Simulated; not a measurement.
Set up this calculation, as the native input.

* Task: single point
* Functional: PBE
* Potentials or basis: built-in PAW
* Cutoff: 420 eV (not typed: the program's choice for these potentials)
* k mesh: 7 × 7 × 7
* Occupations: fermi-dirac, width 0.05 eV
* Spin: no spin polarisation

The system is CaCd.

```xyz
2
Lattice="3.8093 0.0000 0.0000 0.0000 3.8093 0.0000 0.0000 0.0000 3.8093" Properties=species:S:1:pos:R:3 pbc="T T T"
Cd    1.8743    1.8947    1.8984
Ca   -0.0280    0.0458   -0.0014
```

The cell comes from a database or a generator and needn't be the stable form of this composition.

The cell isn't the ideal one: atoms moved at random, drawn with an rms of 0.05 Å.

The input as run:

input.yaml

```yaml
crystal:
  lattice:
    - [3.80926031, 0.0, 0.0]
    - [0.0, 3.80926031, 0.0]
    - [0.0, 0.0, 3.80926031]
  atoms:
    - { symbol: Cd, position: [0.492043, 0.497381, 0.498373] }
    - { symbol: Ca, position: [-0.007358, 0.012028, -0.000368] }
hamiltonian:
  xc: pbe
  pseudopotentials: { kind: paw }
kpoints:
  mp_grid: { grid: [7, 7, 7] }
scf:
  occupations: { method: fermi_dirac, width: 0.05 }
output:
  forces: true
  stress: true
  eigenvalues: true
  write_density: true
  write_potential: true
  elf: true
  volumetric_format: npy
```

Potentials or basis: built-in PAW.

Launch:

```bash
$ dft run input.yaml --threads 2 --pin off --max-ram 5120MiB --backend cpu --events-out ev --progress --plain --runs-dir out
```

Results of the run:

The pressure is 1.1 GPa. The largest force is 0.131 eV/Å and the band gap on the k mesh is none (metal or under the smearing width).

Wall time 7.9 s on 2 threads of Arm Neoverse V2, with other jobs on the host, peak memory 0.46 GiB.
